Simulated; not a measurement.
SbAs:

```
CELL_PARAMETERS angstrom
2.03271 1.17359 3.71659
-2.03271 1.17359 3.71659
0.00000 -2.34718 3.71659
ATOMIC_POSITIONS crystal
Sb 0.77090 0.77090 0.77090
As 0.22910 0.22910 0.22910
```

The cell is a database's computed one.

| Quantity | Value |
| --- | --- |
| Program | unnamed code |
| Task | relaxation of cell and atoms |
| Functional | BLYP |
| Dispersion | D3(BJ) |
| Potentials or basis | all-electron LAPW, scalar-relativistic |
| Basis error allowed | 0.001 eV/atom |
| k mesh | 8 × 8 × 8 |
| Occupations | fermi-dirac, width 0.05 eV |
| Spin | no spin polarisation |

At the start: volume 26.60 Å³/atom.

**Question.** Where does the relaxation end?

**Answer.** Over 5 steps the energy falls by 7.2 meV/atom and the volume is 25.65 Å³/atom (-3.5 %); space group R3m (No. 160, to 0.05 Å).

The path:
```csv
step,energy change (eV),largest force (eV/Å),volume (Å³)
1,0.0000,0.1642,53.20
2,-0.0023,0.2131,50.29
3,-0.0137,0.0382,51.32
4,-0.0144,0.0136,51.31
5,-0.0144,0.0136,51.31
```

Final structure:
```xyz
2
Lattice="2.0359 1.1754 3.5734 -2.0359 1.1754 3.5734 0.0000 -2.3509 3.5734" Properties=species:S:1:pos:R:3 pbc="T T T"
Sb    0.0000    0.0000    8.2321
As    0.0000    0.0000    2.4882
```

Timing: the BLYP+D3(BJ) cell relaxation behind this (2 atoms in its input) took 1.8 min of wall time on one thread of Arm Neoverse V1, with a peak memory of 0.39 GiB. The command was `dft run input.yaml --threads 1 --pin off --max-ram 3072MiB --backend cpu --events-out ev --progress --plain --runs-dir out`. The host was shared with other jobs. The program was a development build.
